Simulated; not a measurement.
# RbAu: the effect of functional

Crystal: RbAu.

```xyz
2
Lattice="4.1251 0.0000 0.0000 0.0000 4.1251 0.0000 0.0000 0.0000 4.1251" Properties=species:S:1:pos:R:3 pbc="T T T"
Au    0.0000    0.0000    0.0000
Rb    2.0626    2.0626    2.0626
```

The cell isn't the ideal one: volume scaled by 1.02.

Alike in all runs:

```yaml
Program: an electronic-structure code
Task: single point
Potentials_or_basis: built-in PAW
k_mesh: 7 × 7 × 7
Occupations: fermi-dirac, width 0.05 eV
Spin: no spin polarisation
```

| functional | cutoff | gap on the mesh (eV) | pressure (GPa) |
| --- | --- | --- | --- |
| LDA | 420 eV (not typed: the program's choice for these potentials) | 1.04 | -2.5 |
| PBE | 420 eV (not typed: the program's choice for these potentials) | 1.11 | 0.7 |
| PBEsol | 420 eV (not typed: the program's choice for these potentials) | 1.06 | -1.0 |
| r2SCAN | 500 eV (not typed: the program's choice for these potentials) | ? | ? |

Task: What does the run with functional r2SCAN give?

Result: gap on the mesh 1.38 eV; pressure -0.3 GPa.

Caveats: odd divisions of the mesh miss points on the zone boundary, where band edges often lie, so the gap on the mesh can be too wide; spin-orbit coupling is left out, which moves the levels of the heavy elements; the PAW data sets come from PBE, with cores solved anew for the run's functional, which leaves a small shift of forces and pressure (some runs).

A k mesh can miss the band edges.

Wall times with 2 atoms in the input: PBEsol single point, 0.96 s; LDA single point, 1.2 s; PBE single point, 1.2 s; r2SCAN single point, 2.2 s. They ran on 2 threads of Intel Xeon Platinum 8259CL (Skylake/Cascade Lake). Each time covers all that its run computed. The hosts were shared with other jobs. The program was a development build.
